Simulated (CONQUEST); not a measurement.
AgCl (Chlorargyrite) under changes of volume

One of the cells (20.458 Å³/atom); the others are scaled copies at fixed shape and fractional positions:

```
Ag Cl
1.0
     3.86787    0.00000    0.00000
     0.00000    3.86787    0.00000
     0.00000    0.00000    5.47000
Ag Cl
2 2
Cartesian
  0.0000 0.0000 0.0000
  1.9339 1.9339 2.7350
  0.0000 0.0000 2.7350
  1.9339 1.9339 0.0000
```

* Program: CONQUEST 1.3
* Functional: PBEsol
* Potentials or basis: PseudoDojo NC PBEsol, DZP, grid of 40 × 40 × 60 points
* k mesh: 7 × 7 × 5
* Occupations: fermi-dirac, width 0.05 eV
* Spin: no spin polarisation

```tsv
volume (Å³/atom)	energy over the lowest point (meV/atom)	pressure (GPa)	gap on the mesh (eV)
19.231	19.78	4.7	1.04
19.640	10.33	3.0	1.02
20.049	3.94	1.9	1.01
20.458	0.52	0.8	1.01
20.868	0.00	-0.4	1.01
21.277	2.17	-1.3	1.00
21.686	?	?	?
```

Question: What does the run at 21.686 Å³/atom give?

Answer: Energy over the lowest point 6.70 meV/atom; pressure -2.2 GPa; gap on the mesh 1.00 eV.

Worked out: A Birch-Murnaghan fit of order 3 (a polynomial in V^(-2/3)) to the other rows has its minimum at 20.74 Å³/atom with B0 = V·E''(V) = 55 GPa (rough, since the energies scatter). It gives 6.98 meV/atom at 21.686 Å³/atom, against the run's 6.70, and -dE/dV = -2.4 GPa, against -2.2. A parabola through the other rows of the gap, of slope 0.212 eV per unit of ln V there, extrapolates to 1.01 eV, against the run's 1.00.

Energies are extrapolated to zero smearing.

Caveats: an odd mesh through Γ misses points on the zone boundary, where band edges often lie; the basis of atomic orbitals isn't converged, which shifts pressures, moduli and gaps; the run breaks the cell's symmetry a little (some runs). Spin-orbit coupling on Ag is left out.

Run times: 7 timed runs behind this (PBEsol equation of state) took 51 to 63 s of wall time each (median 61 s), on one thread of AMD EPYC 7R43 (Zen 3). Launch command: `OMP_NUM_THREADS=1 Conquest`. The hosts were shared with other jobs, which can slow a run.
